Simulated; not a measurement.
Runs of the program on HgTe. Symmetry: Fm-3m, No. 225, cubic system. Conventional cell: a = 6.360 Å, b = 6.360 Å, c = 6.360 Å, α = 90.00°, β = 90.00°, γ = 90.00°. Hg (site symmetry m-3m) has 6 Te at 3.18 Å as nearest neighbours. Te (site symmetry m-3m) is surrounded by 6 Hg at 3.18 Å. Measurements of this composition are mostly on another form, of space group No. 216.

```csv
level,gap on the mesh (eV),pressure (GPa),relaxed volume (Å³/atom)
revPBE+D4,none,0.0,(b)
BLYP+D3(BJ),none,0.0,28.03
PBEsol+D3(BJ),none,0.0,25.88
PBEsol+D4,none,0.0,26.32
RPBE+D4,none,0.0,27.10
revPBE+D3(BJ),none,0.0,26.99
RPBE+D3(BJ),none,0.0,(a)
```

Alike in all rows: task relaxation of cell and atoms; potentials or basis built-in PAW; no spin polarisation; cell relaxed; k mesh 7 × 7 × 7; cutoff (eV) 420; smearing fermi-dirac 0.05 eV.

Fill in the values left out.

(a) 22.61; (b) 27.28.

Caveats: the plane-wave basis is chosen anew once the cell has moved, so the energies of steps on either side of that aren't comparable; pairwise dispersion overbinds metals, which lowers pressure and volume; the PAW data sets come from PBE, with cores solved anew for the run's functional, which leaves a small shift of forces and pressure; the volume moved by over 15 % (some runs); the volume moved by -16 % from the deposited cell, more than functionals usually miss (some runs); the volume moved by -15 % from the deposited cell, more than functionals usually miss (some runs); the volume moved by -13 % from the deposited cell, more than functionals usually miss (some runs).

A k mesh can miss the band edges, and the runs leave out spin-orbit coupling on Hg, Te.

A gap of «none» marks a metal or a gap under the smearing width.

Runs at the PBE level aren't shown here.

Wall times with 2 atoms in the input: revPBE+D4 cell relaxation, 4.3 s; RPBE+D4 cell relaxation, 4.3 s; revPBE+D3(BJ) cell relaxation, 4.4 s; BLYP+D3(BJ) cell relaxation, 4.7 s; RPBE+D3(BJ) cell relaxation, 5 s; PBEsol+D4 cell relaxation, 5.1 s; PBEsol+D3(BJ) cell relaxation, 5.6 s. They ran on 2 threads of Arm Neoverse V2. Launch command: `dft run input.yaml --threads 2 --pin off --max-ram 5632MiB --backend cpu --events-out ev --progress --plain --runs-dir out`. Each time covers all that its run computed. The hosts were shared, and the program was a development build.
